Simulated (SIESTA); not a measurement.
A run of SIESTA 5.4.2 is set up as follows.

File HoSb.fdf:

```
SystemName                      HoSb
SystemLabel                     HoSb
NumberOfSpecies                 2
NumberOfAtoms                   2
%block ChemicalSpeciesLabel
  1  67 Ho
  2  51 Sb
%endblock ChemicalSpeciesLabel

LatticeConstant                 1.0 Ang
%block LatticeVectors
     0.0000000000     3.0650000000     3.0650000000
     3.0650000000     0.0000000000     3.0650000000
     3.0650000000     3.0650000000     0.0000000000
%endblock LatticeVectors
AtomicCoordinatesFormat         Fractional
%block AtomicCoordinatesAndAtomicSpecies
     0.0000000000     0.0000000000     0.0000000000  1  Ho
     0.5000000000     0.5000000000     0.5000000000  2  Sb
%endblock AtomicCoordinatesAndAtomicSpecies

%block kgrid.MonkhorstPack
    8   0   0  0.0
    0   8   0  0.0
    0   0   8  0.0
%endblock kgrid.MonkhorstPack
XC.Functional                   GGA
XC.Authors                      PBE
PAO.BasisSize                   DZP
PAO.EnergyShift                 0.002 Ry
Mesh.Cutoff                     800 Ry
Spin                            polarized
%block DM.InitSpin
    1   4.000
    2   0.000
%endblock DM.InitSpin
OccupationFunction              FD
ElectronicTemperature           0.05 eV
MaxSCFIterations                200
SCF.MustConverge                false
SCF.Mixer.Method                Pulay
SCF.Mixer.Weight                0.1
SCF.Mixer.History               10
SCF.DM.Tolerance                5.0e-05
SCF.H.Tolerance                 1.0e-03 eV
WriteForces                     true
Charge.Mulliken                 end
BandLinesScale                  ReciprocalLatticeVectors
%block BandLines
    1    0.000000   0.000000   0.000000  \Gamma
   12    0.500000   0.000000   0.500000  X
    6    0.500000   0.250000   0.750000  W
    4    0.375000   0.375000   0.750000  K
   13    0.000000   0.000000   0.000000  \Gamma
   11    0.500000   0.500000   0.500000  L
    8    0.625000   0.250000   0.625000  U
    4    0.500000   0.250000   0.750000  W
    9    0.500000   0.500000   0.500000  L
    8    0.375000   0.375000   0.750000  K
    1    0.625000   0.250000   0.625000  U
    4    0.500000   0.000000   0.500000  X
%endblock BandLines
%block SyntheticAtoms
  1
  6 6 5 5
  2.0 0.0 1.0 0.0
%endblock SyntheticAtoms
```

Potentials or basis: PseudoDojo 0.4 standard with PseudoDojo 3+ lanthanides (4f in the core) (PBE files), DZP (energy shift 0.002 Ry).

Command:

```console
$ siesta HoSb.fdf > HoSb.out 2>&1
```

**Question.** What does it give for the pressure?

**Answer.** 1.2 GPa.

**Question.** Predict the band gap on the k mesh.

**Answer.** None (metal or under the smearing width).

**Question.** Predict the net moment.

**Answer.** 0.00 μB per cell.

Levels at the corners of the path, in eV from the Fermi level:
Spin up:
```csv
point,band 9,band 10,band 11,band 12,band 13,band 14,band 15,band 16,band 17,band 18
Γ,-24.36,-10.10,0.89,0.89,0.89,1.10,1.10,1.10,1.77,1.77
X,-24.40,-8.87,-2.98,-0.71,-0.71,-0.56,2.47,2.71,3.85,3.85
W,-24.38,-8.62,-2.51,-2.51,-2.48,2.50,2.50,2.67,3.86,4.42
K,-24.38,-8.65,-2.89,-2.77,-1.40,0.99,3.39,3.55,3.88,4.31
Γ,-24.36,-10.10,0.89,0.89,0.89,1.10,1.10,1.10,1.77,1.77
L,-24.35,-8.46,-4.55,-1.92,-1.92,3.16,3.16,3.41,3.56,6.49
U,-24.38,-8.65,-2.89,-2.77,-1.40,0.99,3.39,3.55,3.88,4.31
W,-24.38,-8.62,-2.51,-2.51,-2.48,2.50,2.50,2.67,3.86,4.42
L,-24.35,-8.46,-4.55,-1.92,-1.92,3.16,3.16,3.41,3.56,6.49
K,-24.38,-8.65,-2.89,-2.77,-1.40,0.99,3.39,3.55,3.88,4.31
U,-24.38,-8.65,-2.89,-2.77,-1.40,0.99,3.39,3.55,3.88,4.31
X,-24.40,-8.87,-2.98,-0.71,-0.71,-0.56,2.47,2.71,3.85,3.85
```
Spin down:
| point | band 11 | band 12 | band 13 | band 14 | band 15 | band 16 |
| --- | --- | --- | --- | --- | --- | --- |
| Γ | 0.89 | 0.89 | 0.89 | 1.10 | 1.10 | 1.10 |
| X | -2.98 | -0.71 | -0.71 | -0.56 | 2.47 | 2.71 |
| W | -2.51 | -2.51 | -2.48 | 2.50 | 2.50 | 2.67 |
| K | -2.89 | -2.77 | -1.40 | 0.99 | 3.39 | 3.55 |
| Γ | 0.89 | 0.89 | 0.89 | 1.10 | 1.10 | 1.10 |
| L | -4.55 | -1.92 | -1.92 | 3.16 | 3.16 | 3.41 |
| U | -2.89 | -2.77 | -1.40 | 0.99 | 3.39 | 3.55 |
| W | -2.51 | -2.51 | -2.48 | 2.50 | 2.50 | 2.67 |
| L | -4.55 | -1.92 | -1.92 | 3.16 | 3.16 | 3.41 |
| K | -2.89 | -2.77 | -1.40 | 0.99 | 3.39 | 3.55 |
| U | -2.89 | -2.77 | -1.40 | 0.99 | 3.39 | 3.55 |
| X | -2.98 | -0.71 | -0.71 | -0.56 | 2.47 | 2.71 |

Caveat: the magnetic or orbital state may not be the lowest; semicore shells carry a single zeta, which can move pressures by several GPa and volumes by a few percent; spin-orbit coupling is left out, which moves the levels of the heavy elements; the 4f electrons are frozen in the core as for a trivalent ion, so they carry no moment and show no levels; the basis of atomic orbitals isn't converged, which shifts pressures, moduli and gaps. The state reached can hang on the start; a lower one may exist.

Timing: the PBE band structure behind this (2 atoms in its input) took 2.3 min of wall time on one thread of Arm Neoverse V2. The host was shared with other jobs, which can slow a run.
